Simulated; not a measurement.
**LaIn under changes of volume**

One of the cells (30.910 Å³/atom); the others are scaled copies at fixed shape and fractional positions:

```
CELL_PARAMETERS angstrom
3.95408 0.00000 0.00000
0.00000 3.95408 0.00000
0.00000 0.00000 3.95408
ATOMIC_POSITIONS crystal
La 0.50000 0.50000 0.50000
In 0.00000 0.00000 0.00000
```

The cell comes from a database or a generator and needn't be the stable form of this composition.

| Quantity | Value |
| --- | --- |
| Program | unnamed code |
| Functional | PBE |
| Potentials or basis | built-in PAW |
| Cutoff | 420 eV (not typed: the program's choice for these potentials) |
| k mesh | 7 × 7 × 7 |
| Occupations | fermi-dirac, width 0.05 eV |
| Spin | no spin polarisation |

```csv
volume (Å³/atom),energy over the lowest point (meV/atom),pressure (GPa)
29.056,23.49,3.8
29.674,?,?
30.292,3.47,1.4
30.910,0.00,0.4
31.529,0.35,-0.6
32.147,4.15,-1.4
32.765,11.08,-2.2
```

**Question.** What does the run at 29.674 Å³/atom give?

**Answer.** Energy over the lowest point 11.15 meV/atom; pressure 2.6 GPa.

Worked out: A Birch-Murnaghan fit of order 3 (a polynomial in V^(-2/3)) to the other rows has its minimum at 31.16 Å³/atom with B0 = V·E''(V) = 48 GPa and B' = 4.0. It gives 11.15 meV/atom at 29.674 Å³/atom, against the run's 11.15, and -dE/dV = 2.6 GPa, against 2.6.

Energies are extrapolated to zero smearing.

Timing: 7 timed runs behind this (PBE single point; inputs of 2 atoms) took 1.2 to 2.1 s of wall time each (median 1.5 s), on 2 threads of Intel Xeon Platinum 8375C (Ice Lake). Launch command: `dft run input.yaml --threads 2 --pin off --max-ram 5120MiB --backend cpu --events-out ev --progress --plain --runs-dir out`. The hosts were shared with other jobs. The program was a development build.
